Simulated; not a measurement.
# CaZn: what symmetry allows forces and stress to be

```yaml
crystal:
  lattice:
    - [2.24833, -5.79749, -0.00375]
    - [2.24833, 5.79749, 0.00375]
    - [0.00000, 0.00298, 4.64801]
  atoms:
    - { symbol: Ca, position: [0.14425, 0.85575, 0.73241] }
    - { symbol: Ca, position: [0.84976, 0.15024, 0.26061] }
    - { symbol: Zn, position: [0.44159, 0.55841, 0.75417] }
    - { symbol: Zn, position: [0.56440, 0.43560, 0.25281] }
```

Computed with an electronic-structure code, DFT PBEsol, scalar-relativistic, plane waves, PAW.

Plane waves to 420 eV, a k mesh through Γ of 10×10×8 on the computed 4-atom cell and Gaussian smearing (0.10 eV); no spin polarisation.

This distorted cell has space group Cm, with 2 operations.

Question: Without a calculation: in which directions can each atom feel a force?

Answer: A force must be left unchanged by every operation that keeps its atom in place, so it lies in the space that those operations leave fixed. Atoms that the group maps onto each other feel forces of one size.
```json
{"atom": "Ca1", "site symmetry": "m", "operations at the site": "2", "equivalent to atom": "1", "allowed force (Cartesian)": "in the plane normal to (1.00, 0.00, 0.00)"}
{"atom": "Ca2", "site symmetry": "m", "operations at the site": "2", "equivalent to atom": "2", "allowed force (Cartesian)": "in the plane normal to (1.00, 0.00, 0.00)"}
{"atom": "Zn3", "site symmetry": "m", "operations at the site": "2", "equivalent to atom": "3", "allowed force (Cartesian)": "in the plane normal to (1.00, 0.00, 0.00)"}
{"atom": "Zn4", "site symmetry": "m", "operations at the site": "2", "equivalent to atom": "4", "allowed force (Cartesian)": "in the plane normal to (1.00, 0.00, 0.00)"}
```

That leaves 8 independent force components of 12, tied by 2 conditions that the forces sum to zero, so 6 remain. A relaxation in this cell that keeps the symmetry moves the atoms in these directions alone.

Question: And the stress tensor?

Answer: It must be invariant under the point group, which leaves 4 independent components: xz, xy vanish.

Question: Do the computed values obey this?

Answer: Yes. Forces (eV/Å):
```
Ca1  0.000  0.153  0.177
Ca2  0.000 -0.297 -0.119
Zn3  0.000 -0.088  0.009
Zn4  0.000  0.233 -0.066
```

Stress (GPa, compression positive, xx yy zz yz xz xy): -4.63 -4.35 -4.98 0.00 0.00 0.00. The program imposes the same operations on density, forces and stress, so this confirms the analysis and is no independent test of the calculation.

The PBEsol single point behind this (4 atoms in its input) needed 70 s of wall time on one thread (processor not recorded). Launch command: `dft run input.yaml --threads 1 --pin off --max-ram 1331MiB --backend cpu --events-out ev --progress --plain --runs-dir out`. The program was a development build.
